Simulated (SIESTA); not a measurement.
The system is MnRh.

```
Rh Mn
1.0
     3.04400    0.00000    0.00000
     0.00000    3.04400    0.00000
     0.00000    0.00000    3.04400
Rh Mn
1 1
Direct
  0.50000 0.50000 0.50000
  0.00000 0.00000 0.00000
```

Alike in all runs: program SIESTA 5.4.2; functional PBE; potentials or basis PseudoDojo 0.4 standard (PBE files); basis DZP (energy shift 0.003 Ry; two zetas on semicore shells); grid cutoff 800 Ry; energy shift 0.003 Ry; k mesh 6 × 6 × 6; occupations fermi-dirac, width 0.05 eV.

The same cell was started in several ways:

```csv
start,free energy over the lowest (meV/atom),net moment (μB),site or absolute moments (μB),gap
"collinear spin, antiferromagnetic start of up to 4 μB",0.0,-4.17,Rh -0.44; Mn -3.73,none (metal or under the smearing width)
"collinear spin, ferromagnetic start of up to 4 μB",0.0,4.17,Rh +0.44; Mn +3.73,none (metal or under the smearing width)
"collinear spin, zero start",710.1,0.00,-,none (metal or under the smearing width)
"collinear spin, ferrimagnetic start of up to 2 μB",0.0,-4.17,Rh -0.44; Mn -3.73,none (metal or under the smearing width)
"collinear spin, afm_larger start of up to 5.5 μB",0.0,-4.17,Rh -0.44; Mn -3.73,none (metal or under the smearing width)
"non-collinear spin, random start of up to 1.83 μB",0.0,4.17,-,none (metal or under the smearing width)
"collinear spin, fm_larger start of up to 5.5 μB",0.0,4.17,Rh +0.44; Mn +3.73,none (metal or under the smearing width)
```

The spin-polarised runs without a constraint all converged, yet they end up to 710 meV/atom apart: a converged run can sit in a state that isn't the lowest. A still lower state may exist.

Caveats: the basis of atomic orbitals isn't converged, which shifts pressures, moduli and gaps.

Cost: 7 timed runs behind this (PBE single point; inputs of 2 atoms) needed 95 s to 4.1 min of wall time each (median 2.3 min), on one thread of Intel Xeon Platinum 8375C (Ice Lake). Launch command of the longest: `siesta MnRh.fdf > MnRh.out 2>&1`. The hosts were shared with other jobs, which can slow a run.
